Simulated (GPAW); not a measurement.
# Zr2CN (R-3m) in GPAW: reference runs

Reference runs on Zr2CN: the cell as given.

Program: GPAW 26.7.0. These are calculated values, not measurements. Logs are shortened: lines on timing, memory, paths and dates and some standing lists are left out, and cuts for length are marked. The log counts tension as positive stress, the text compression.

### 1 The structure

The structure is trigonal, space group R-3m (No. 166). Conventional cell: a = 3.290 Å, b = 3.290 Å, c = 16.118 Å, α = 90.00°, β = 90.00°, γ = 120.00°. Zr (site symmetry 3m) has 3 C at 2.32 Å and 3 N at 2.34 Å as nearest neighbours. N (site symmetry -3m) has 6 Zr at 2.34 Å as nearest neighbours. C (site symmetry -3m) is surrounded by 6 Zr at 2.32 Å.

The cell comes from a database or a generator and needn't be the stable form of this composition.

### 2 Single point, PBEsol

The input, run.py:

```python
from ase import Atoms
from ase.dft.bandgap import bandgap
from ase.io import write
from ase.units import Bohr, GPa
from gpaw import GPAW, PW, setup_paths
from gpaw.elf import elf_from_dft_calculation

setup_paths.insert(0, '.')

atoms = Atoms(['Zr', 'Zr', 'N', 'C'],
              cell=[[1.644982798, 0.9497312612, 5.3726182906],
                    [-1.644982798, 0.9497312612, 5.3726182906],
                    [0.0, -1.8994625224, 5.3726182906]],
              scaled_positions=[[0.25093274, 0.25093274, 0.25093274],
                                [0.74906726, 0.74906726, 0.74906726],
                                [0.5, 0.5, 0.5],
                                [0.0, 0.0, 0.0]],
              pbc=True)

calc = GPAW(mode=PW(800),
            xc='PBEsol',
            kpts={'size': (9, 9, 9), 'gamma': True},
            occupations={'name': 'fermi-dirac', 'width': 0.05},
            nbands=32,
            convergence={'density': 1e-05, 'energy': 1e-05},
            maxiter=150,
            txt='gpaw.txt')
atoms.calc = calc
energy = atoms.get_potential_energy()
forces = atoms.get_forces()
stress = atoms.get_stress()
calc.write('gs.gpw')
write('result.traj', atoms)
print(f'Energy: {energy:.6f} eV')
print('Forces (eV/A):')
print(forces.round(4))
print('Stress (GPa):', (stress / GPa).round(3))
print('Fermi level:', round(calc.get_fermi_level(), 4), 'eV')
print(f'Gap: {bandgap(calc)[0]:.4f} eV, direct: {bandgap(calc, direct=True)[0]:.4f} eV')

# fields on the real-space grid
write('density.cube', atoms, data=calc.get_pseudo_density() * Bohr**3)
write('potential.cube', atoms, data=calc.get_electrostatic_potential())
write('elf.cube', atoms, data=elf_from_dft_calculation(calc).data)
```

Potentials or basis: PAW data sets generated in the run's folder for this functional, pw.

Run with:

```console
> gpaw-setup -f PBEsol C N Zr
> OMP_NUM_THREADS=1 python run.py
```

gpaw.txt:

```text
__  _  _
 | _ |_)|_||  |
 |__||  | ||/\| - 26.7.0

Input parameters:
  mode=PW(ecut=800.0),
  convergence={'density': 1e-05, 'energy': 1e-05},
  kpts=MonkhorstPack(size=(9, 9, 9), gamma=True),
  maxiter=150,
  nbands=32,
  occupations=Occupations(name='fermi-dirac', width=0.05),
  xc=XC(name='PBEsol')

Diagonalizing LCAO Hamiltonian
Converting LCAO to pw mode

       Zr

       N

       Zr

       C

Atoms  # Å, Bohr magnetons
|   | symbol |        x |        y |         z |    initial magnetic moments |
|---|--------|----------|----------|-----------|-----------------------------|
| 0 |     Zr | 0.000000 | 0.000000 |  4.044497 | ( 0.0000,  0.0000,  0.0000) |
| 1 |     Zr | 0.000000 | 0.000000 | 12.073357 | ( 0.0000,  0.0000,  0.0000) |
| 2 |      N | 0.000000 | 0.000000 |  8.058927 | ( 0.0000,  0.0000,  0.0000) |
| 3 |      C | 0.000000 | 0.000000 |  0.000000 | ( 0.0000,  0.0000,  0.0000) |

Unit cell  # Å
| periodic |         x |         y |        z |  lengths |    angles |
|----------|-----------|-----------|----------|----------|-----------|
|      yes |  1.644983 |  0.949731 | 5.372618 | 5.698507 | 33.556584 |
|      yes | -1.644983 |  0.949731 | 5.372618 | 5.698507 | 33.556584 |
|      yes |  0.000000 | -1.899463 | 5.372618 | 5.698507 | 33.556584 |

Number of symmetries: 12
Symmetry operations  # r_c * U_cc + t_c -> r_c
|    | kind |            matrix            |
|----|------|------------------------------|
|  0 |  E   |  1, 0, 0,  0, 1, 0,  0, 0, 1 |
|  1 |  σ   |  1, 0, 0,  0, 0, 1,  0, 1, 0 |
|  2 |  σ   |  0, 1, 0,  1, 0, 0,  0, 0, 1 |
|  3 |  C3  |  0, 1, 0,  0, 0, 1,  1, 0, 0 |
|  4 |  C3  |  0, 0, 1,  1, 0, 0,  0, 1, 0 |
|  5 |  σ   |  0, 0, 1,  0, 1, 0,  1, 0, 0 |
|  6 |  C2  |  0, 0,-1,  0,-1, 0, -1, 0, 0 |
|  7 |  S6  |  0, 0,-1, -1, 0, 0,  0,-1, 0 |
|  8 |  S6  |  0,-1, 0,  0, 0,-1, -1, 0, 0 |
|  9 |  C2  |  0,-1, 0, -1, 0, 0,  0, 0,-1 |
| 10 |  C2  | -1, 0, 0,  0, 0,-1,  0,-1, 0 |
| 11 |  i   | -1, 0, 0,  0,-1, 0,  0, 0,-1 |

BZ-sampling:
  Number of BZ points: 729
  Number of IBZ points: 85

  Monkhorst-Pack size: [9, 9, 9]
  Monkhorst-Pack shift: [0, 0, 0]

K-points  # in reciprocal-cell coordinates
|     |                                coordinates |     weight |
|-----|--------------------------------------------|------------|
|   0 | (  0.00000000,   0.00000000,   0.00000000) | 0.00137174 |
|   1 | (  0.11111111,   0.00000000,  -0.11111111) | 0.00823045 |
|   2 | (  0.11111111,   0.00000000,   0.00000000) | 0.00823045 |
|   3 | (  0.11111111,   0.11111111,  -0.11111111) | 0.00823045 |
|   4 | (  0.11111111,   0.11111111,   0.00000000) | 0.00823045 |
|   5 | (  0.11111111,   0.11111111,   0.11111111) | 0.00274348 |
|   6 | (  0.22222222,  -0.11111111,  -0.11111111) | 0.00823045 |
|   7 | (  0.22222222,   0.00000000,  -0.22222222) | 0.00823045 |
|   8 | (  0.22222222,   0.00000000,  -0.11111111) | 0.01646091 |
|   9 | (  0.22222222,   0.00000000,   0.00000000) | 0.00823045 |
| ... |                                            |            |
|  84 | (  0.44444444,   0.44444444,   0.44444444) | 0.00274348 |

Plane wave coefficients: 2616
Cutoff: 800.0 eV

Spin-components: 1 (collinear spins)
Bands:           32
Projectors:      22
Spin-degeneracy: 2
Datatype:        complex128

Parallelization:
  kpt:    1
  domain: 1
  band:   1

Density:
  Valence electrons: 33.0
  Components: 1
  Grid points: [40 40 40]
  Charge: 0.0  # |e|

Potential:
  Grid points: [40 40 40]

species:
  Zr:
    name:    Zirconium
    Z:       40.0
    valence: 12
    core:    28
    charge:  0.0  # [|e|]
    compensation charges:
      type: gauss
      rc: 0.40  # [Å]
      lmax: 2
    cutoffs:
      filter: 2.39  # [Å]
      core: 1.59  # [Å]
    projectors
    | kind |    occ | energy [eV] | rcut [Å] |
    |------|--------|-------------|----------|
    |   4s |  2.000 |     -54.429 |    1.323 |
    |   5s |  2.000 |      -4.463 |    1.323 |
    |   4p |  6.000 |     -32.434 |    1.334 |
    |   5p |  0.000 |      -1.454 |    1.334 |
    |   4d |  2.000 |      -3.613 |    1.244 |
    |    d |        |      23.598 |    1.244 |

    Using partial waves for Zr as LCAO basis

  N:
    name:    Nitrogen
    Z:       7.0
    valence: 5
    core:    2
    charge:  0.0  # [|e|]
    compensation charges:
      type: gauss
      rc: 0.18  # [Å]
      lmax: 2
    cutoffs:
      filter: 1.11  # [Å]
      core: 0.96  # [Å]
    projectors
    | kind |    occ | energy [eV] | rcut [Å] |
    |------|--------|-------------|----------|
    |   2s |  2.000 |     -18.455 |    0.603 |
    |   2p |  3.000 |      -7.035 |    0.529 |
    |    s |        |       8.756 |    0.603 |
    |    p |        |      20.177 |    0.529 |
    |    d |        |       0.000 |    0.577 |

    Using partial waves for N as LCAO basis

  C:
    name:    Carbon
    Z:       6.0
    valence: 4
    core:    2
    charge:  0.0  # [|e|]
    compensation charges:
      type: gauss
      rc: 0.20  # [Å]
      lmax: 2
    cutoffs:
      filter: 1.14  # [Å]
      core: 1.14  # [Å]
    projectors
    | kind |    occ | energy [eV] | rcut [Å] |
    |------|--------|-------------|----------|
    |   2s |  2.000 |     -13.648 |    0.635 |
    |   2p |  2.000 |      -5.232 |    0.635 |
    |    s |        |      13.563 |    0.635 |
    |    p |        |      21.979 |    0.635 |
    |    d |        |       0.000 |    0.635 |

    Using partial waves for C as LCAO basis

Reference energy: -198174.633816  # eV

eigensolver:
  PPCG
  Converge bands: occupied
  niter=2

density mixing:
  MSR1-Mixer
  Pratt-step length: 0.05
  Maximum mixing coefficient: 0.75
  Old densities: 10
  SVD Regularization: 0.005
  Good broyden scale: 1.0
  Trust region scale: 1.0
  Backstep threshold: 4.0
  History deletion threshold: 6.0
  Fourier metric: weight=20.0, sigma=0.015

occupation numbers:
  Fermi-Dirac:
    width: 0.0500  # eV

poisson solver:
  ecut: 6400.0  # eV

xc functional:
  name: PBEsol with 2 nearest neighbor stencil

convergence criteria:
- Maximum integral of absolute [dens]ity change: 1e-05 electrons / valence electron
- Maximum [total energy] change in last 3 cyles: 1e-05 eV / valence electron
- Maximum integral of absolute [eigenst]ate change: 4e-08 eV^2 / valence electron
maximum number of iterations: 150

SCF iterations
|iter     | |      energy | eigst |  dens |
|---------|-|-------------|-------|-------|
|iter:   1| |  -44.035948 | +0.23 |       |
|iter:   2| |  -42.803570 | -1.42 | -0.84 |
|iter:   3| |  -40.157371 | -0.81 | -0.91 |
|iter:   4| |  -40.150491 | -2.60 | -1.61 |
|iter:   5| |  -40.155907 | -3.08 | -1.81 |
|iter:   6| |  -40.155081 | -3.88 | -2.66 |
|iter:   7| |  -40.154448 | -4.60 | -2.90 |
|iter:   8| |  -40.154453 | -6.10 | -3.58 |
|iter:   9| |  -40.154455c| -7.55c| -4.11 |
|iter:  10| |  -40.154455c| -8.43c| -4.80 |
|iter:  11| |  -40.154455c| -9.27c| -5.65c|

Converged in 11 steps
Energy contributions relative to reference atoms: (reference = -198174.633816)

Energy contributions:
  Kinetic:          21.854430
  Coulomb:         -26.779451
  Zero:              0.766663
  External:          0.000000
  Xc:              -35.990569
  Entropy:          -0.011056
  Spinorbit:         0.000000
  ----------------------------
  Free energy:     -40.159983
  Extrapolated:    -40.154455

dipole moment: (0.000000, 0.000000, -32.043593)  # |e|*Ang

Fermi level: 11.596
Eigenvalues  # (at kpt = [0.000, 0.000, 0.000])
| band index |      eig [eV] | occ [0-2] |
|------------|---------------|-----------|
|          0 |       -37.333 |     2.000 |
|        ... |               |           |
|          8 |        -3.296 |     2.000 |
|          9 |         1.487 |     2.000 |
|         10 |         4.969 |     2.000 |
|         11 |         7.061 |     2.000 |
|         12 |         7.061 |     2.000 |
|         13 |        10.557 |     2.000 |
[... 8 lines left out ...]
|         22 |        15.239 |     0.000 |
|         23 |        15.742 |     0.000 |
|        ... |               |           |
|         31 |        25.161 |     0.000 |

No gap
No difference between direct/indirect transitions

Forces  # eV/Ang
|        x |        y |        z |
|----------|----------|----------|
|  0.00000 | -0.00000 | -0.09913 |  # Zr   0
| -0.00000 |  0.00000 |  0.09913 |  # Zr   1
|  0.00000 |  0.00000 | -0.00000 |  # N    2
|  0.00000 |  0.00000 |  0.00000 |  # C    3

Stress tensor  # eV/Ang^3
|         x |         y |         z |
|-----------|-----------|-----------|
|  0.045806 | -0.000000 | -0.000000 |
| -0.000000 |  0.045806 |  0.000000 |
| -0.000000 |  0.000000 |  0.043233 |

# Writing to gs.gpw (mode='')
```

stdout:

```text
<dir> UserWarning: The angles between your unit-cell vectors are 33.6, 33.6 and 33.6 degrees.  Results may be wrong!  Please Niggli-reduce your unit-cell so that the angles are closer to 90 degrees:

  from ase.build import niggli_reduce
  niggli_reduce(atoms)

  warnings.warn(
Energy: -40.154455 eV
Forces (eV/A):
[[ 0.     -0.     -0.0991]
 [-0.      0.      0.0991]
 [ 0.      0.     -0.    ]
 [ 0.      0.      0.    ]]
Stress (GPa): [ 7.339  7.339  6.927  0.    -0.    -0.   ]
Fermi level: 11.596 eV
Gap: 0.0000 eV, direct: 0.0000 eV
```

Wall time 7.2 min (1 thread of Arm Neoverse V1, shared host); peak memory 0.45 GiB.

What came out:

| Item | Value |
| --- | --- |
| Free energy | -40.1600 eV |
| Pressure | -7.2 GPa |
| Largest force | 0.099 eV/Å |
| Band gap on the k mesh | none (metal or under the smearing width) |

Forces on the atoms (eV/Å):
```
Zr   0.000  0.000 -0.099
Zr   0.000  0.000  0.099
N    0.000  0.000  0.000
C    0.000  0.000  0.000
```

Caveat: the program warned that so skewed a cell can give wrong results.
